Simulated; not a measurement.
Relaxing SrAlSi

Theory: DFT PBE, scalar-relativistic, plane waves, PAW. Cutoff 420 eV, Γ-centred k mesh, Gaussian smearing, no spin polarisation in the final step.

A relaxed cell is given with its space group left out.

```
Sr Al Si
1.0
     4.26892    0.00000    0.00000
    -2.13446    3.69699    0.00000
     0.00000    0.00000    4.74055
Sr Al Si
1 1 1
Direct
  0.00000 0.00000 0.00000
  0.66667 0.33333 0.50000
  0.33333 0.66667 0.50000
```

Formation energies are uncorrected and refer to the elements' standard structures at the same level.

What space group does it have?

P-6m2 (No. 187). Conventional cell: a = 4.269 Å, c = 4.741 Å. Around Sr lie 6 Al at 3.42 Å and 6 Si at 3.42 Å; Al has 3 Si at 2.46 Å; Si has 3 Al at 2.46 Å.

How far does it lie from the elements in energy?

-0.40 eV/atom.

Is it a metal?

Yes, bands cross the Fermi level on the 12×12×10 mesh.

The final run used a 12×12×10 mesh on its 3-atom cell and 0.10 eV smearing. The k mesh leaves about 4 meV/atom of noise in metals.

Cost: 2 runs of about 0.73 core-minutes in all, on Arm Neoverse V2 (shared hosts).